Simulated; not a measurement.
Crystal: ScAs.

```
As Sc
1.0
     0.00000    2.73200    2.73200
     2.73200    0.00000    2.73200
     2.73200    2.73200    0.00000
As Sc
1 1
Direct
  0.50000 0.50000 0.50000
  0.00000 0.00000 0.00000
```

```yaml
Program: an electronic-structure code
Task: relaxation of cell and atoms
Functional: revPBE
Dispersion: D3(BJ)
Potentials_or_basis: built-in PAW
Cutoff: "420 eV (not typed: the program's choice for these potentials)"
k_mesh: 8 × 8 × 8
Occupations: fermi-dirac, width 0.05 eV
Spin: no spin polarisation
```

At the start: volume 20.39 Å³/atom.

Task: How do energy, volume and symmetry change on relaxing?

Result: It ends after 5 steps and the volume is 19.44 Å³/atom (-4.7 %); space group Fm-3m (No. 225, to 0.05 Å).

Step by step:
| step | energy change (eV) | largest force (eV/Å) | volume (Å³) |
| --- | --- | --- | --- |
| 1 | 0.0000 | 0.0000 | 40.78 |
| 2 | -0.0130 | 0.0000 | 37.58 |
| 3 | -0.0260 | 0.0000 | 38.96 |
| 4 | -0.0261 | 0.0000 | 38.88 |
| 5 | -0.0257 | 0.0000 | 38.88 |

Final structure:
```cif
data_structure
_symmetry_space_group_name_H-M 'P 1'
_symmetry_Int_Tables_number 1
_cell_length_a 3.8025
_cell_length_b 3.8025
_cell_length_c 3.8025
_cell_angle_alpha 60.000
_cell_angle_beta 60.000
_cell_angle_gamma 60.000
_cell_volume 38.88
loop_
_atom_site_label
_atom_site_type_symbol
_atom_site_fract_x
_atom_site_fract_y
_atom_site_fract_z
_atom_site_occupancy
As1 As 0.50000 0.50000 0.50000 1
Sc1 Sc 0.00000 0.00000 0.00000 1
```

Caveat: the plane-wave basis is chosen anew once the cell has moved, so the energies of steps on either side of that aren't comparable; pairwise dispersion overbinds metals, which lowers pressure and volume; the PAW data sets come from PBE, with cores solved anew for the run's functional, which leaves a small shift of forces and pressure.

Timing: the revPBE+D3(BJ) cell relaxation behind this (2 atoms in its input) took 1.8 s of wall time on 2 threads of AMD EPYC 9R45 (Zen 5), with a peak memory of 0.4 GiB. The command was `dft run input.yaml --threads 2 --pin off --max-ram 5632MiB --backend cpu --events-out ev --progress --plain --runs-dir out`. The host was shared with other jobs. The program was a development build.
